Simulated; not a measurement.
Bands of TiH2

```xyz
3
Lattice="0.0000 2.2158 2.2158 2.2158 0.0000 2.2158 2.2158 2.2158 0.0000" Properties=species:S:1:pos:R:3 pbc="T T T"
Ti    0.0000    0.0000    0.0000
H     1.1079    1.1079    1.1079
H     3.3237    3.3237    3.3237
```

Atom numbers follow the list: Ti1, H2, H3.

The cell is COD entry 1532053, as deposited and not checked against the literature; nothing was relaxed.

Computed with DFT, PBE, all-electron LAPW, scalar-relativistic.

Settings: a Γ-centred 13×13×13 k mesh, Fermi–Dirac smearing of 0.03 eV, basis error target 1 meV/atom, no spin polarisation.

Points in fractions of the reciprocal vectors of this cell: Γ (0, 0, 0), X (0.5, 0, 0.5), U (0.625, 0.25, 0.625), K (0.375, 0.375, 0.75), L (0.5, 0.5, 0.5), W (0.5, 0.25, 0.75). The path joins them by straight lines in the order Γ–X–U–K–Γ–L–W–X; legs that retrace an earlier one aren't tabulated. Energies are in eV from the Fermi level.

**Question.** Metal or insulator at this level of theory?

**Answer.** No gap opens: metallic or semimetallic.

**Question.** Tabulate bands 5 to 9, counted from the lowest band of the run, along the path.

**Answer.** 
| k (1/Å) | point | band 5 | band 6 | band 7 | band 8 | band 9 |
| --- | --- | --- | --- | --- | --- | --- |
| 0.00 | Γ | -10.51 | -0.26 | -0.26 | -0.26 | 0.48 |
| 0.35 |  | -10.00 | -2.43 | -0.02 | -0.02 | 1.07 |
| 0.71 |  | -8.59 | -4.34 | -0.14 | 0.70 | 0.70 |
| 1.06 |  | -6.64 | -5.53 | -1.78 | 1.74 | 1.74 |
| 1.42 | X | -5.93 | -5.23 | -2.98 | 2.37 | 2.40 |
| 1.54 |  | -5.93 | -5.25 | -2.92 | 2.29 | 2.38 |
| 1.67 |  | -5.91 | -5.29 | -2.77 | 2.07 | 2.31 |
| 1.79 |  | -5.90 | -5.35 | -2.53 | 1.79 | 2.19 |
| 1.92 | U | -5.95 | -5.39 | -2.24 | 1.49 | 2.04 |
| 2.14 |  | -5.95 | -5.48 | -2.00 | 1.17 | 2.07 |
| 2.35 |  | -5.91 | -5.57 | -1.83 | 0.95 | 2.12 |
| 2.57 |  | -5.95 | -5.48 | -2.00 | 1.17 | 2.07 |
| 2.79 | K | -5.95 | -5.39 | -2.24 | 1.49 | 2.04 |
| 3.16 |  | -6.81 | -5.23 | -1.23 | 0.85 | 1.36 |
| 3.54 |  | -8.48 | -4.33 | -0.28 | 0.58 | 0.82 |
| 3.92 |  | -9.95 | -2.52 | -0.06 | -0.03 | 1.23 |
| 4.29 | Γ | -10.51 | -0.26 | -0.26 | -0.26 | 0.48 |
| 4.60 |  | -10.13 | -2.09 | -0.11 | -0.11 | 1.41 |
| 4.91 |  | -9.12 | -3.75 | 0.06 | 0.06 | 1.48 |
| 5.21 |  | -7.90 | -4.80 | -0.06 | -0.06 | 1.98 |
| 5.52 | L | -7.28 | -5.17 | -0.15 | -0.15 | 2.28 |
| 5.77 |  | -7.07 | -5.25 | -0.51 | 0.04 | 2.23 |
| 6.02 |  | -6.53 | -5.41 | -1.23 | 0.53 | 2.09 |
| 6.27 |  | -5.91 | -5.57 | -1.83 | 0.95 | 2.12 |
| 6.52 | W | -5.63 | -5.63 | -2.05 | 0.97 | 2.41 |
| 6.70 |  | -5.75 | -5.49 | -2.23 | 1.22 | 2.41 |
| 6.88 |  | -5.85 | -5.36 | -2.59 | 1.76 | 2.40 |
| 7.05 |  | -5.91 | -5.27 | -2.87 | 2.20 | 2.40 |
| 7.23 | X | -5.93 | -5.23 | -2.98 | 2.37 | 2.40 |

The run behind this (3 atoms in its input) took 6.7 s of wall time on one thread (processor not recorded). The program was a development build.
